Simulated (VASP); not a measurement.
The system is KNbO3.

```
CELL_PARAMETERS angstrom
4.02918 0.00000 0.00000
0.00000 4.02918 0.00000
0.00000 0.00000 4.02918
ATOMIC_POSITIONS crystal
Nb 0.50000 0.50000 0.50000
K 0.00000 0.00000 0.00000
O 0.50000 0.50000 0.00000
O 0.50000 0.00000 0.50000
O 0.00000 0.50000 0.50000
```

Measurements of this composition are mostly on another form, of space group No. 38.

| Item | Value |
| --- | --- |
| Program | VASP 6.6.1 |
| Task | relaxation of cell and atoms |
| Functional | PBEsol |
| Potentials or basis | VASP PAW PBE potentials, release 64 (Nb_sv, K_sv, O) |
| Cutoff | 600 eV |
| k mesh | 5 × 5 × 5 |
| Occupations | fermi-dirac, width 0.05 eV |
| Spin | no spin polarisation |

At the start: pressure -5.8 GPa; volume 13.08 Å³/atom.

Task: How do energy, volume and symmetry change on relaxing?

Result: Over 3 steps the energy falls by 8.0 meV/atom and the volume is 12.66 Å³/atom (-3.2 %); space group Pm-3m (No. 221, to 0.05 Å).

Step by step:
```
step  energy change (eV)  largest force (eV/Å)  pressure (GPa)  volume (Å³)
   1              0.0000                0.0000           -5.85        65.41
   2              0.0125                0.0000            7.62        60.99
   3             -0.0401                0.0000           -0.04        63.30
```

Final structure:
```
Nb K O
1.0
     3.98528    0.00000    0.00000
     0.00000    3.98528    0.00000
     0.00000    0.00000    3.98528
Nb K O
1 1 3
Cartesian
  1.9926 1.9926 1.9926
  0.0000 0.0000 0.0000
  1.9926 1.9926 0.0000
  1.9926 0.0000 1.9926
  0.0000 1.9926 1.9926
```

Caveat: the PAW data sets were made with another functional, which shifts forces and pressure a little.

The PBEsol cell relaxation behind this (5 atoms in its input) took 40 s of wall time on one MPI rank of Intel Xeon Platinum 8488C (Sapphire Rapids). The command was `mpirun -np 1 vasp_std > vasp.out`. The host was shared with other jobs, which can slow a run.
